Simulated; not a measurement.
Here is a calculation.

Contents of input.yaml:

```yaml
crystal:
  lattice:
    - [-1.8135, 1.8135, 3.7275]
    - [1.8135, -1.8135, 3.7275]
    - [1.8135, 1.8135, -3.7275]
  atoms:
    - { symbol: Ta, position: [0.0, 0.0, 0.0] }
    - { symbol: Ni, position: [0.5, 0.5, 0.0], spin: 1.0 }
    - { symbol: Ni, position: [0.25, 0.75, 0.5], spin: -0.5 }
    - { symbol: Ni, position: [0.75, 0.25, 0.5], spin: 1.0 }
hamiltonian:
  xc: pbesol
  pseudopotentials: { kind: paw }
magnetization:
  spin_polarized: true
kpoints:
  mp_grid: { grid: [10, 10, 10] }
scf:
  occupations: { method: fermi_dirac, width: 0.05 }
output:
  forces: true
  stress: true
  eigenvalues: true
```

Potentials or basis: built-in PAW.

Run with:

```console
$ dft run input.yaml --threads 2 --pin off --max-ram 5632MiB --backend cpu --events-out ev --progress --plain --runs-dir out
```

(1) Estimate the net moment.

(2) Estimate the absolute moment.

(3) Estimate the band gap on the k mesh.

(4) Predict the pressure.

## Answers

(1) 0.00 μB per cell.

(2) 0.00 μB per cell.

(3) none (metal or under the smearing width).

(4) -6.8 GPa.

Caveat: the PAW data sets come from PBE, with cores solved anew for the run's functional, which leaves a small shift of forces and pressure; the starting moments weren't kept.

Time and hardware: the PBEsol single point behind this (4 atoms in its input) needed 91 s on 2 threads of Arm Neoverse V2, with a peak memory of 0.77 GiB. The host was shared with other jobs. The program was a development build.
